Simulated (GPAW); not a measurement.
The system is SiC.

```
Si C
1.0
     3.07569    0.00000    0.00000
    -1.53785    2.66363    0.00000
     0.00000    0.00000   10.07065
Si C
4 4
Direct
  0.00000 0.00000 0.18789
  0.00000 0.00000 0.68789
  0.33333 0.66667 0.43784
  0.66667 0.33333 0.93784
  0.00000 0.00000 0.00046
  0.00000 0.00000 0.50046
  0.33333 0.66667 0.24980
  0.66667 0.33333 0.74980
```

The cell is a database's computed one.

```yaml
Program: GPAW 26.7.0
Task: relaxation of cell and atoms
Functional: PW91
Potentials_or_basis: PAW data sets generated in the run's folder for this functional
Cutoff: 800 eV
Basis: pw
k_mesh: 6 × 6 × 2
Occupations: fermi-dirac, width 0.05 eV
Spin: no spin polarisation
```

At the start: pressure 4.7 GPa; volume 10.31 Å³/atom.

Problem. How do energy, volume and symmetry change on relaxing?

Solution. Over 3 steps the energy falls by 3.5 meV/atom and the volume is 10.53 Å³/atom (+2.1 %); space group P6_3mc (No. 186, to 0.05 Å).

Step by step:
```
step  energy change (eV)  largest force (eV/Å)  pressure (GPa)  volume (Å³)
   1              0.0000                0.0030            4.72        82.50
   2             -0.0040                0.0021            4.34        82.64
   3             -0.0282                0.0056            0.08        84.23
```

Final structure:
```cif
data_structure
_symmetry_space_group_name_H-M 'P 1'
_symmetry_Int_Tables_number 1
_cell_length_a 3.0973
_cell_length_b 3.0973
_cell_length_c 10.1382
_cell_angle_alpha 90.000
_cell_angle_beta 90.000
_cell_angle_gamma 120.000
_cell_volume 84.23
loop_
_atom_site_label
_atom_site_type_symbol
_atom_site_fract_x
_atom_site_fract_y
_atom_site_fract_z
_atom_site_occupancy
Si1 Si 0.00000 0.00000 0.18788 1
Si2 Si 0.00000 0.00000 0.68788 1
Si3 Si 0.33333 0.66667 0.43786 1
Si4 Si 0.66667 0.33333 0.93786 1
C1 C 0.00000 0.00000 0.00042 1
C2 C 0.00000 0.00000 0.50042 1
C3 C 0.33333 0.66667 0.24979 1
C4 C 0.66667 0.33333 0.74979 1
```

Caveat: the k mesh is coarse; the real-space grid changes only in steps as the cell moves.

Time and hardware: the PW91 cell relaxation behind this (8 atoms in its input) took 1.9 min on one thread of Intel Xeon 6975P-C (Granite Rapids). The host was shared, so the time is rough.
